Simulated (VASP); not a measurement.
Write the native input for VASP 6.6.1 that does the following.

| Item | Value |
| --- | --- |
| Task | relaxation of cell and atoms |
| Functional | PBEsol |
| Dispersion | D3(BJ) |
| Potentials or basis | VASP PAW PBE potentials, release 64 (Te, Pd) |
| Cutoff | 520 eV |
| k mesh | 6 × 6 × 4 |
| Occupations | gaussian, width 0.02 eV |
| Spin | no spin polarisation |
| Further INCAR settings | ALGO = Normal; EDIFF = 1e-07; IBRION = 2; EDIFFG = -0.002; NSW = 80; ISIF = 3 |

The structure of Te2Pd lies in POSCAR:

```
Te2Pd
1.0
    4.0365000000      0.0000000000      0.0000000000
   -2.0182500000      3.4957115400      0.0000000000
    0.0000000000      0.0000000000      5.1262000000
Te Pd
2 1
Direct
    0.3333333300      0.6666666700      0.2500000000
    0.6666666700      0.3333333300      0.7500000000
    0.0000000000      0.0000000000      0.0000000000
```

The input as run:

INCAR

```
ALGO = Normal
EDIFF = 1E-7
EDIFFG = -0.002
ENCUT = 520
GGA = PS
IBRION = 2
ISIF = 3
ISMEAR = 0
IVDW = 12
LASPH = T
LCHARG = F
LREAL = F
LWAVE = F
NELM = 100
NSW = 80
PREC = Accurate
SIGMA = 0.02
```

KPOINTS

```
k-points
0
Gamma
  6 6 4
```

Potentials or basis: VASP PAW PBE potentials, release 64 (Te, Pd).

Launch:

```sh
$ cat potpaw_PBE.64/Te/POTCAR potpaw_PBE.64/Pd/POTCAR > POTCAR
$ mpirun -np 1 vasp_std > vasp.out
```

It gave:

```
Relaxed volume                         : 22.81 Å³/atom
Relaxed cell                           : a = 3.990 Å, b = 3.990 Å, c = 4.963 Å, α = 90.00°, β = 90.00°, γ = 120.00°
Space group after relaxing (to 0.05 Å) : P-3m1 (No. 164)
Energy gained by relaxing              : 34.0 meV/atom
Ionic steps                            : 12
Pressure after relaxing                : 0.0 GPa
Band gap on the k mesh                 : none (metal or under the smearing width)
Dispersion energy per atom             : -0.533 eV
```

Caveat: the PAW data sets were made with another functional, which shifts forces and pressure a little; pairwise dispersion overbinds metals, which lowers pressure and volume.

It took 100 s on 1 thread of Intel(R) Xeon(R) 6975P-C (Granite Rapids), on a shared host, peak memory 0.22 GiB.
